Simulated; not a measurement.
Here is a calculation.

The input input.yaml:

```yaml
crystal:
  lattice:
    - [-2.20491697, 2.20491697, 5.03500191]
    - [2.20491697, -2.20491697, 5.03500191]
    - [2.20491697, 2.20491697, -5.03500191]
  atoms:
    - { symbol: Eu, position: [0.00195683, 0.00195683, 0.0], spin: 7.0 }
    - { symbol: Rh, position: [0.3487667, 0.3487667, 0.0], spin: 0.6 }
    - { symbol: Ge, position: [0.58653914, 0.58653914, 0.0] }
    - { symbol: Ge, position: [0.74426867, 0.24426867, 0.5] }
    - { symbol: Ge, position: [0.24426867, 0.74426867, 0.5] }
hamiltonian:
  xc: pbe
  pseudopotentials: { kind: paw }
magnetization:
  spin_polarized: true
kpoints:
  mp_grid: { grid: [9, 9, 9] }
scf:
  occupations: { method: gaussian, width: 0.014 }
output:
  forces: true
  stress: true
  eigenvalues: true
```

Potentials or basis: built-in PAW.

Command:

```bash
$ dft run input.yaml --threads 2 --pin off --max-ram 5632MiB --backend cpu --events-out ev --progress --plain --runs-dir out
```

(1) Predict the net moment.

(2) Predict the pressure.

Answers

(1) 6.70 μB per cell.

(2) 1.7 GPa.

Caveat: spin-orbit coupling is left out, which moves the levels of the heavy elements; without U or exact exchange the f levels are misplaced, which can close gaps and shift moments and volumes.

Run time: the PBE single point behind this (5 atoms in its input) took 20 s of wall time on 2 threads of AMD EPYC 9R45 (Zen 5), with a peak memory of 0.83 GiB. The host was shared with other jobs. The program was a development build.
